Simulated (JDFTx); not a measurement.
InTe under changes of volume

One of the cells (29.218 Å³/atom); the others are scaled copies at fixed shape and fractional positions:

```
Te In
1.0
     0.00000    3.08000    3.08000
     3.08000    0.00000    3.08000
     3.08000    3.08000    0.00000
Te In
1 1
Direct
  0.50000 0.50000 0.50000
  0.00000 0.00000 0.00000
```

| Quantity | Value |
| --- | --- |
| Program | JDFTx 1.7.0 (patched build) |
| Functional | PBEsol |
| Potentials or basis | PseudoDojo-SR-PBEsol-0.4.1-standard with smoothed tails |
| Cutoff | 1088 eV |
| Density cutoff | 8708 eV |
| k mesh | 8 × 8 × 8 |
| Occupations | fermi-dirac, width 0.05 eV |
| Spin | no spin polarisation |

```csv
volume (Å³/atom),energy over the lowest point (meV/atom),pressure (GPa)
27.465,20.51,3.8
28.049,9.27,2.4
28.634,2.62,1.2
29.218,0.00,0.2
29.802,?,?
30.387,5.02,-1.5
30.971,11.95,-2.3
```

Problem. What does the run at 29.802 Å³/atom give?

Solution. Energy over the lowest point 0.93 meV/atom; pressure -0.7 GPa.

Worked out: A Birch-Murnaghan fit of order 3 (a polynomial in V^(-2/3)) to the other rows has its minimum at 29.35 Å³/atom with B0 = V·E''(V) = 48 GPa and B' = 5.1. It gives 0.93 meV/atom at 29.802 Å³/atom, against the run's 0.93, and -dE/dV = -0.7 GPa, against -0.7.

Energies are extrapolated to zero smearing.

Time and hardware: 7 timed runs behind this (PBEsol equation of state; inputs of 2 atoms) took 2.9 to 3 min of wall time each (median 3 min), on one thread of Arm Neoverse V1. Launch command: `jdftx -c 1 -i InTe.in -o InTe.out`. The hosts were shared, so the times are rough.
